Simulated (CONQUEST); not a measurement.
# SiP2 (P1) in CONQUEST: convergence with scf tolerance

Aim: find how far scf tolerance must go before the results for SiP2 settle, at PBEsol. This setting moves, with any that are tied to it; all else stays.

Program: CONQUEST 1.3. These are calculated values, not measurements. Logs are shortened: lines on timing, memory, paths and dates and some standing lists are left out, and cuts for length are marked.

## Step 1: The cell of the first run

The typed cell holds 12 atoms: a = 5.681 Å, b = 5.681 Å, c = 5.681 Å, α = 90.00°, β = 90.00°, γ = 90.00°.

The cell isn't the ideal one: atoms moved at random.

## Step 2: With scf tolerance 0.01

Contents of Conquest_input:

```
IO.Title SiP2
IO.Coordinates coords.dat
IO.FractionalAtomicCoords T
IO.Iprint 2
IO.Iprint_init 1
General.NumberOfSpecies 2
General.PseudopotentialType hamann
AtomMove.TypeOfRun static
AtomMove.FullStress T
Grid.GridCutoff 120
DM.SolutionMethod diagon
Diag.MPMesh T
Diag.GammaCentred T
Diag.MPMeshX 4
Diag.MPMeshY 4
Diag.MPMeshZ 4
Diag.kT 0.00183747
minE.SCTolerance 0.01
SC.MaxIters 100
IO.AtomChargeOutput T
%block ChemicalSpeciesLabel
1 30.970 P
2 28.090 Si
%endblock
```

Contents of coords.dat:

```
   10.7355341140     0.0000000000     0.0000000000
    0.0000000000    10.7355341140     0.0000000000
    0.0000000000     0.0000000000    10.7355341140
12
  0.8899580000   0.1119040000   0.6093630000 1 T T T
  0.3876630000   0.8904430000   0.8879460000 1 T T T
  0.1089000000   0.3905110000   0.1089970000 1 T T T
  0.6101960000   0.6116270000   0.3974540000 1 T T T
  0.1129170000   0.8897360000   0.3905580000 1 T T T
  0.6085840000   0.1064710000   0.1084560000 1 T T T
  0.8886990000   0.6069850000   0.8903930000 1 T T T
  0.3878140000   0.3917690000   0.6090950000 1 T T T
  0.5022890000   0.5006850000   0.0023780000 2 T T T
  0.9976000000   0.4971920000   0.4977250000 2 T T T
  0.4983820000   0.9995250000   0.4984060000 2 T T T
  0.0040580000   0.9973480000   0.9994350000 2 T T T
```

Potentials or basis: PseudoDojo NC PBEsol, DZP, grid cutoff 120 Ha.

Run with:

```
> OMP_NUM_THREADS=1 Conquest
```

The log of the run:

```text
Simulation cell dimensions:    10.7355 a0 x    10.7355 a0 x    10.7355 a0

      Atomic coordinates (a0)
         Atom         X         Y         Z  Species
            1    9.5542    1.2013    6.5418        1
            2    4.1618    9.5594    9.5326        1
            3    1.1691    4.1923    1.1701        1
            4    6.5508    6.5661    4.2669        1
            5    1.2122    9.5518    4.1928        1
            6    6.5335    1.1430    1.1643        1
            7    9.5407    6.5163    9.5588        1
            8    4.1634    4.2058    6.5390        1
            9    5.3923    5.3751    0.0255        2
           10   10.7098    5.3376    5.3433        2
           11    5.3504   10.7304    5.3507        2
           12    0.0436   10.7071   10.7295        2

         Monkhorst-Pack mesh:   4 x   4 x   4 gamma-centred
        This calculation includes non-local pseudopotentials,
         with a maximum core radius of      7.03599865

    Job title: SiP2
    Job to be run: static calculation

[... 5 lines left out ...]
      Using Fermi-Dirac smearing

    Integration grid size:     60 x   60 x   60

    Integration grid spacing:  0.179 a0 x 0.179 a0 x 0.179 a0

    Number of species:  2
    --------------------------------------------------------
    |   #  mass (au)  Charge (e)  SF Rad (a0)  NSF  Label  |
    --------------------------------------------------------
    |   1     30.970       5.000        6.978   13  P      |
    |   2     28.090       4.000        7.336   13  Si     |
    --------------------------------------------------------
          SCF tolerance:                 0.01000000
          SCF iterations:               100

    LibXC version:  6. 2. 2
    Using the GGA functional Perdew, Burke & Ernzerhof SOL
    Using the GGA functional Perdew, Burke & Ernzerhof SOL

           radial cut-off to be used is taken to be max PAO cut-off radius for this species:    6.725484

           greatest ang. mom. for making density from PAOs:  2

           radial cut-off to be used is taken to be max PAO cut-off radius for this species:    7.035999

           greatest ang. mom. for making density from PAOs:  2
    Minimum blocs/proc is     3375. Maximum blocs/proc is     3375
    set_atom_dens: In set_atomic_density, electrons :      56.000000000000
 matrix_size & matrix_size_padH =          156         156

    Screened ion int: energy:     -50.364723611556 Ha

    new_SC_potl: Starting.  Tolerance:  0.10000E-01

    PulayMixSC: Starting Pulay mixing, A_up =  0.500 A_dn =  0.500
    PulayMixSC: Spin non-polarised calculation.
          Harris-Foulkes Energy            :       -72.351687864522461 Ha
          GroundState Energy (E-(1/2)TS)   :       -72.351921916898505 Ha
          Free Energy (E-TS)               :       -72.352155969274534 Ha
          DFT Total Energy                 :       -72.327179129092826 Ha
          Total number of electrons        :        55.999999999999204
    PulayMixSC: Pulay iteration     1 residual:              0.26045E-02
    PulayMixSC: reached SCF residual of  0.26045E-02 after      1 iterations
      | Number of electrons      =        56.000000
      |* band energy as 2Tr[K.H] =       -23.876908901897433 Ha
      |  screened ion-ion energy =       -50.364723611556137 Ha
      |  Ha correction           =        -0.072140446678598 Ha
      |  XC correction           =         1.889944648931115 Ha
      | GS Energy as E-(1/2)TS   =       -72.351921916898505 Ha
      | Free Energy as E-TS      =       -72.352155969274534 Ha
      |* Harris-Foulkes energy   =       -72.351687864522461 Ha
      |* DFT total energy        =       -72.327179129092826 Ha
      |  estimated accuracy      =        -0.024508735429634 Ha

    force: Forces on atoms (Ha/a0)
    force:  Atom   X              Y              Z
    force:     1  -0.0008923918  -0.0117936697  -0.0003257542
    force:     2   0.0052886265  -0.0078108524  -0.0043691912
    force:     3   0.0060846254  -0.0041439502   0.0002066504
    force:     4   0.0011398719  -0.0006774626  -0.0130873668
    force:     5  -0.0129715356  -0.0007242662   0.0037886620
    force:     6   0.0050498491   0.0031151925  -0.0044626830
    force:     7  -0.0008294217   0.0076776624  -0.0053711454
    force:     8  -0.0021945692  -0.0065538283   0.0084456621
    force:     9  -0.0093497841  -0.0010331811   0.0031317717
    force:    10   0.0057117360   0.0129226913   0.0040753295
    force:    11   0.0091879373   0.0112990488   0.0066563834
    force:    12  -0.0178160965   0.0049669934   0.0008793326

    force: Maximum force :        0.01781610(Ha/a0) on atom        12 in x direction
    force: Force Residual:        0.01236579 Ha/a0
    force: Total stress:        -12.44252611    -0.24346632     0.23660721 GPa
                            -0.24346632   -11.19655750     0.75821978
                             0.23660721     0.75821978   -10.72748595
    force: Average pressure:     11.45552319 GPa

    force: Finished force
    get_E_and_F: Change in energy during last step of electronic optimisation: -0.72352E+02

    BIBLIOGRAPHY: Please consider citing the following references in the conquest.bib file

    CONQUEST:         Bowler2002pt, Miyazaki2004, Nakata2020
    Basis:            Bowler2019
    DM:               Bowler:2006xr
    Pseudopotentials: Hamann2013, Bowler2019
    XC references from LibXC:
```

Run time: 54 s. Hardware: 1 thread of AMD EPYC 7R43 (Zen 3), shared host; peak memory 1.6 GiB.

Results:

* Free energy: -1968.8025 eV
* Pressure: 11.5 GPa
* Band gap on the k mesh: none (metal or under the smearing width)
* Mulliken charges: P -0.20; Si +0.40, +0.39 e

## Step 3: With scf tolerance 0.001

Edit Conquest_input of step 2 so:

```diff
@@ -17,3 +17,3 @@
 Diag.kT 0.00183747
-minE.SCTolerance 0.01
+minE.SCTolerance 0.001
 SC.MaxIters 100
```

coords.dat is that of step 2.

Potentials or basis: PseudoDojo NC PBEsol, DZP, grid cutoff 120 Ha.

Run with:

```
> OMP_NUM_THREADS=1 Conquest
```

Run time: 71 s. Hardware: 1 thread of AMD EPYC 7R43 (Zen 3), shared host; peak memory 1.6 GiB.

What came out:

```yaml
Free_energy: -1968.2832 eV
Pressure: 2.6 GPa
Band_gap_on_the_k_mesh: none (metal or under the smearing width)
Mulliken_charges: P -0.14, -0.15; Si +0.29 e
```

## Step 4: With scf tolerance 0.0001

Edit Conquest_input of step 3 so:

```diff
@@ -17,3 +17,3 @@
 Diag.kT 0.00183747
-minE.SCTolerance 0.001
+minE.SCTolerance 0.0001
 SC.MaxIters 100
```

coords.dat is that of step 3.

Run with:

```
> OMP_NUM_THREADS=1 Conquest
```

Run time: 78 s. Hardware: 1 thread of AMD EPYC 7R43 (Zen 3), shared host; peak memory 1.6 GiB.

The run converged. Its results:

| Item | Value |
| --- | --- |
| Free energy | -1968.2812 eV |
| Pressure | 2.7 GPa |
| Largest force | 0.538 eV/Å |
| Band gap on the k mesh | none (metal or under the smearing width) |
| Mulliken charges | P -0.14, -0.13; Si +0.26, +0.28, +0.27 e |

## Step 5: With scf tolerance 1e-05

Edit Conquest_input of step 4 so:

```diff
@@ -17,3 +17,3 @@
 Diag.kT 0.00183747
-minE.SCTolerance 0.0001
+minE.SCTolerance 1e-05
 SC.MaxIters 100
```

coords.dat is that of step 4.

Run with:

```
> OMP_NUM_THREADS=1 Conquest
```

It took 94 s on 1 thread of AMD EPYC 7R43 (Zen 3), shared host; peak memory 1.6 GiB.

Results (log left out):

* Free energy: -1968.2806 eV
* Pressure: 3.1 GPa
* Largest force: 0.530 eV/Å
* Band gap on the k mesh: none (metal or under the smearing width)
* Mulliken charges: P -0.14, -0.13; Si +0.27, +0.28 e

## Step 6: With scf tolerance 1e-06

Edit Conquest_input of step 5 so:

```diff
@@ -17,3 +17,3 @@
 Diag.kT 0.00183747
-minE.SCTolerance 1e-05
+minE.SCTolerance 1e-06
 SC.MaxIters 100
```

coords.dat is that of step 5.

Potentials or basis: PseudoDojo NC PBEsol, DZP, grid cutoff 120 Ha.

Run with:

```
> OMP_NUM_THREADS=1 Conquest
```

It took 1.8 min on 1 thread of AMD EPYC 7R43 (Zen 3), shared host; peak memory 1.6 GiB.

The run converged. Its results:

```
Free energy            : -1968.2806 eV
Pressure               : 3.1 GPa
Largest force          : 0.524 eV/Å
Band gap on the k mesh : none (metal or under the smearing width)
Mulliken charges       : P -0.14, -0.13; Si +0.27, +0.28 e
```

## Step 7: With scf tolerance 1e-07

Edit Conquest_input of step 6 so:

```diff
@@ -17,3 +17,3 @@
 Diag.kT 0.00183747
-minE.SCTolerance 1e-06
+minE.SCTolerance 1e-07
 SC.MaxIters 100
```

coords.dat is that of step 6.

Run with:

```
> OMP_NUM_THREADS=1 Conquest
```

Run time: 2.1 min. Hardware: 1 thread of AMD EPYC 7R43 (Zen 3), shared host; peak memory 1.6 GiB.

It converged, with:

| Property | Result |
| --- | --- |
| Free energy | -1968.2806 eV |
| Pressure | 3.1 GPa |
| Largest force | 0.524 eV/Å |
| Band gap on the k mesh | none (metal or under the smearing width) |
| Mulliken charges | P -0.14, -0.13; Si +0.27, +0.28 e |

## Step 8: With scf tolerance 1e-08

Edit Conquest_input of step 7 so:

```diff
@@ -17,3 +17,3 @@
 Diag.kT 0.00183747
-minE.SCTolerance 1e-07
+minE.SCTolerance 1e-08
 SC.MaxIters 100
```

coords.dat is that of step 7.

Run with:

```
> OMP_NUM_THREADS=1 Conquest
```

Run time: 2.4 min. Hardware: 1 thread of AMD EPYC 7R43 (Zen 3), shared host; peak memory 1.6 GiB.

The run converged. Its results:

```yaml
Free_energy: -1968.2806 eV
Pressure: 3.1 GPa
Largest_force: 0.524 eV/Å
Band_gap_on_the_k_mesh: none (metal or under the smearing width)
Mulliken_charges: P -0.14, -0.13; Si +0.27, +0.28 e
```

## Step 9: With scf tolerance 1e-09

Edit Conquest_input of step 8 so:

```diff
@@ -17,3 +17,3 @@
 Diag.kT 0.00183747
-minE.SCTolerance 1e-08
+minE.SCTolerance 1e-09
 SC.MaxIters 100
```

coords.dat is that of step 8.

Potentials or basis: PseudoDojo NC PBEsol, DZP, grid cutoff 120 Ha.

Run with:

```
> OMP_NUM_THREADS=1 Conquest
```

It took 2.7 min on 1 thread of AMD EPYC 7R43 (Zen 3), shared host; peak memory 1.6 GiB.

Results (log left out):

```yaml
Free_energy: -1968.2806 eV
Pressure: 3.1 GPa
Largest_force: 0.524 eV/Å
Band_gap_on_the_k_mesh: none (metal or under the smearing width)
Mulliken_charges: P -0.14, -0.13; Si +0.27, +0.28 e
```

## Step 10: Result

```tsv
scf tolerance	energy less the tightest run, at zero smearing (meV/atom)	pressure (GPa)	SCF cycles	CPU time (s)	peak memory (GiB)
0.01	-43.64	11.46	1	54	1.6
0.001	-0.23	2.65	3	71	1.6
0.0001	-0.05	2.66	4	78	1.6
1e-05	0.00	3.06	6	94	1.6
1e-06	0.00	3.06	8	110	1.6
1e-07	0.00	3.06	10	130	1.6
1e-08	0.00	3.06	13	150	1.6
1e-09	0.00	3.06	15	160	1.6
```

Against the tightest run, the energy stays within 1 meV/atom from 0.001 on; the pressure stays within 0.1 GPa from 1e-05 on. The tightest run that finished is the yardstick and may itself not be fully converged.

Caveats: the basis of atomic orbitals isn't converged, which shifts pressures, moduli and gaps.
